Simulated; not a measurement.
PbO (Litharge):

```xyz
4
Lattice="3.9900 0.0000 0.0000 0.0000 3.9900 0.0000 0.0000 0.0000 5.0100" Properties=species:S:1:pos:R:3 pbc="T T T"
Pb    1.9950    0.0000    3.8076
Pb    0.0000    1.9950    1.2024
O     1.9950    1.9950    0.0000
O     0.0000    0.0000    0.0000
```

Base run:

| Item | Value |
| --- | --- |
| Program | unnamed code |
| Functional | PBEsol |
| Potentials or basis | all-electron LAPW, scalar-relativistic |
| Cutoff | 294 eV (chosen from the basis error) |
| Basis error allowed | 0.002 eV/atom |
| k mesh | 7 × 7 × 6 |
| Occupations | fermi-dirac, width 0.05 eV |
| Spin | no spin polarisation |

Its results: band gap on the k mesh 1.36 eV, indirect (least direct gap 2.30 eV); pressure -0.9 GPa; largest force 0.326 eV/Å.

Q: The run is repeated on the same cell with these changes: functional from PBEsol to LDA. What comes out?

A: Band gap on the k mesh 1.38 eV, indirect (least direct gap 2.29 eV); pressure -3.6 GPa; largest force 0.599 eV/Å.

LDA binds more tightly than PBEsol, so the same cell stands under less pressure.

Caveats: spin-orbit coupling is left out, which as a rule narrows the gap of such compounds by several tenths of an eV; the mesh misses the band edges, which the band path finds closer together.

Wall times with 4 atoms in the input: LDA band structure, 33 s; PBEsol band structure, 34 s. They ran on 2 threads of Arm Neoverse V2. The times give a sense of scale, and aren't a controlled comparison. The hosts were shared, so the times are rough. The program was a development build.
